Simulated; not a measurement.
Si3N4 polymorphs, one row open

All numbers below come from an electronic-structure code, DFT PBE, scalar-relativistic, plane waves, PAW. All cells share a 420 eV cutoff and Γ-centred k meshes spaced at most about 0.3 Å⁻¹ (2π included). No spin polarisation.

All energies are static (0 K, no zero-point motion). Rows are sorted by volume; energies count from the lowest form computed. Coordination counts N atoms around Si (those within 1.25 times the shortest such distance or 1.15 times the sum of covalent radii, 1.27 where that leaves under three; a slash parts the counts of unlike sites). The table shows 5 of 11 forms computed.

```tsv
row	form	source	atoms	coordination	V (Å³/atom)	gap on mesh (eV)	ΔE (meV/atom)
1	Cmmm	invented	7	Si 6	8.4	0.82	616
2	Fd-3m	Materials Project, matches COD	14	Si 4/6	8.4	3.34	143
3	P-43m	invented	7	Si 4	10.1	2.73	?
4	R3	invented	7	Si 4	10.4	3.80	384
5	P6_3/m	COD	14	Si 4	10.6	4.27	0
```

The cell of row 3:

Space group P-43m (No. 215). a = 4.131 Å, b = 4.131 Å, c = 4.131 Å, α = 90.00°, β = 90.00°, γ = 90.00°
```json
{"atom": "Si", "site": "3d", "symmetry": "-42.m", "x": "0.0000", "y": "0.0000", "z": "0.5000"}
{"atom": "N", "site": "4e", "symmetry": ".3m", "x": "0.2395", "y": "0.2395", "z": "0.7605"}
```

Question: Estimate the missing energy, and say where the row ranks.

Answer: 243 meV/atom, which puts it above row 2 and below row 4. Counting N atoms around Si, row 3 and the lowest form (row 5) both have Si 4.

The lowest form is a structure that the Crystallography Open Database (COD) lists.

Kohn–Sham gaps at this level usually fall short of measured ones. Cells relaxed within their symmetry can be saddle points. Some types were kept out of the candidates beforehand, so the set may lack a known form.

Fourfold coordination of silicon doesn't by itself secure a low energy: the P-43m form lies 243 meV/atom above P6_3/m, although both have Si 4. The difference probably starts at nitrogen. The cubic cell is a zinc-blende derivative with one cation site in four empty, so each nitrogen is pyramidal and its lone pair points into the vacancy, where it faces three others. In the P6_3/m structure, the familiar β phase, nitrogen is nearly planar, which suits its bonding to silicon better and keeps the lone pairs apart.

Density is no better guide. The spinel and Cmmm forms share a volume of 8.4 Å³/atom but differ greatly in energy, which suggests that all-octahedral silicon forces a poor nitrogen environment at this stoichiometry, whereas spinel accommodates both ions well. The gap doesn't simply follow volume either, since P-43m falls below the denser spinel. Spinel's compactness fits its known role as the high-pressure phase, but locating that transition would require enthalpies under compression.
